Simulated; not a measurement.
# NbN: the cost of one run

Method: DFT PBE, scalar-relativistic, plane waves, PAW.

16 further runs of the same task are left out: 16 set aside as unsound or not needed.

## 1. Starting point

It takes space group P6_3/mmc (No. 194, hexagonal). The conventional cell has a = 2.983 Å, b = 2.983 Å, c = 5.569 Å, α = 90.00°, β = 90.00°, γ = 120.00°. Around Nb (site symmetry -6m2) lie 6 N at 2.21 Å. N (site symmetry -3m) has 6 Nb at 2.21 Å as nearest neighbours.

Structure file:

```
CELL_PARAMETERS angstrom
2.98332 0.00000 0.00000
-1.49166 2.58363 0.00000
0.00000 0.00000 5.56852
ATOMIC_POSITIONS crystal
Nb 0.33333 0.66667 0.25000
Nb 0.66667 0.33333 0.75000
N 0.00000 0.00000 0.00000
N 0.00000 0.00000 0.50000
```

It is the result of an earlier relaxation at this level (volume 10.73 Å³/atom; gap on the mesh: none (metal)).

## 2. The scan

The energy is mapped over the lattice constants a and c of the conventional cell.

First coordinate, lattice constant a (and b): 7 values from 2.775 to 3.192 Å. Second coordinate, lattice constant c: 7 values from 5.290 to 5.847 Å.

Nothing else is relaxed (symmetry fixes all fractional coordinates). Energies count from the relaxed crystal. Points are written as (first, second).

## 3. Grid point (2.775 Å, 5.754 Å)

The input, input.yaml:

```yaml
crystal:
  lattice:
    - [2.7745, 0.0, 0.0]
    - [-1.38725, 2.4027874828, 0.0]
    - [0.0, 0.0, 5.7541]
  atoms:
    - { symbol: Nb, position: [0.3333333333, 0.6666666667, 0.25] }
    - { symbol: Nb, position: [0.6666666667, 0.3333333333, 0.75] }
    - { symbol: "N", position: [0.0, 0.0, 0.0] }
    - { symbol: "N", position: [0.0, 0.0, 0.5] }
basis:
  ecutwfc: 520.0
kpoints:
  mp_grid: { grid: [15, 15, 8] }
hamiltonian:
  xc: pbe
  pseudopotentials: { kind: paw, paw: { folder: soft_1 } }
scf:
  occupations: { method: gaussian, width: 0.15 }
output:
  forces: true
  stress: true
  eigenvalues: true
```

Launch:

```bash
dft run input.yaml --threads 2 --pin off --max-ram 4096MiB --backend cpu --events-out ev --progress --plain --runs-dir out
```

**Question.** How long does this run take on 2 threads of Arm Neoverse N1, shared host, and how much memory does it need?

About 7.6 s, with a peak of 0.39 GiB.
